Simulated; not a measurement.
Relaxation of NaGa$_{4}$

These are results of DFT r2SCAN, scalar-relativistic, plane waves, PAW, not measurements. (500 eV cutoff, 8×8×4 k-mesh, Gaussian smearing of 0.10 eV, no spin polarisation)

What was changed: biaxial strain in the a-b plane, c and atoms relaxed: +2.0 %.

Command:

```bash
dft run input.yaml --threads 1 --pin off --max-ram 2560MiB --backend cpu --events-out ev --progress --plain --runs-dir out
```

Input:

```yaml
crystal:
  lattice:
    - [4.2743802656, 0.0, 0.0]
    - [0.0, 4.2743802656, 0.0]
    - [0.0, 0.0, 11.0102242975]
  atoms:
    - { symbol: Na, position: [0.0, 0.0, 0.0] }
    - { symbol: Na, position: [0.5, 0.5, 0.5] }
    - { symbol: Ga, position: [0.0, 0.0, 0.3892807167] }
    - { symbol: Ga, position: [0.5, 0.5, 0.1107192833] }
    - { symbol: Ga, position: [0.0, 0.5, 0.25] }
    - { symbol: Ga, position: [0.5, 0.0, 0.25] }
    - { symbol: Ga, position: [0.5, 0.5, 0.8892807167] }
    - { symbol: Ga, position: [0.0, 0.0, 0.6107192833] }
    - { symbol: Ga, position: [0.5, 0.0, 0.75] }
    - { symbol: Ga, position: [0.0, 0.5, 0.75] }
basis:
  ecutwfc: 500
kpoints:
  mp_grid: { grid: [8, 8, 4] }
hamiltonian:
  xc: r2scan
scf:
  occupations: { method: gaussian, width: 0.1 }
output:
  forces: true
  stress: true
  eigenvalues: true
relax:
  adjacent_minimum: "off"
  f_tol: 0.008
  max_steps: 40
  cell: { stress_tol: 0.015, fix: [a, b, gamma] }
```

F is the free energy. Steps run on the plane waves of an earlier cell, but the last one, and at times one on the way, on a freshly chosen basis, so a repeated geometry can differ a little in energy. The held parts of the cell keep their stress, so P needn't end at zero.

Steps:

```csv
step,F − F(1) (eV),largest force component (eV/Å),V (Å³/atom),P (GPa)
1,0.0000,0.152,20.116,-1.05
2,-0.0030,0.039,20.145,-1.10
3,-0.0032,0.004,20.180,-1.20
4,-0.0032,0.001,20.177,-1.18
5,-0.0035,0.001,20.177,-1.18
```

Relaxed structure:

```xyz
10
Lattice="4.2744 0.0000 0.0000 0.0000 4.2744 0.0000 0.0000 0.0000 11.0433" Properties=species:S:1:pos:R:3 pbc="T T T"
Na    0.0000    0.0000    0.0000
Na    2.1372    2.1372    5.5217
Ga    0.0000    0.0000    4.2903
Ga    2.1372    2.1372    1.2313
Ga    0.0000    2.1372    2.7608
Ga    2.1372    0.0000    2.7608
Ga    2.1372    2.1372    9.8120
Ga    0.0000    0.0000    6.7530
Ga    2.1372    0.0000    8.2825
Ga    0.0000    2.1372    8.2825
```

It takes space group I4/mmm (No. 139, tetragonal). Conventional cell: a = 4.274 Å, b = 4.274 Å, c = 11.043 Å, α = 90.00°, β = 90.00°, γ = 90.00°. Na (site symmetry 4/mmm) is surrounded by 16 Ga at 3.26 to 3.49 Å. Ga (site symmetry 4mm) is surrounded by 5 Ga at 2.46 to 2.63 Å. Ga (site symmetry -4m2) has 4 Ga at 2.63 Å as nearest neighbours.

The run converged. Time: 6.7 min on 1 thread of Arm Neoverse V1 (shared host), peak memory 1.1 GiB.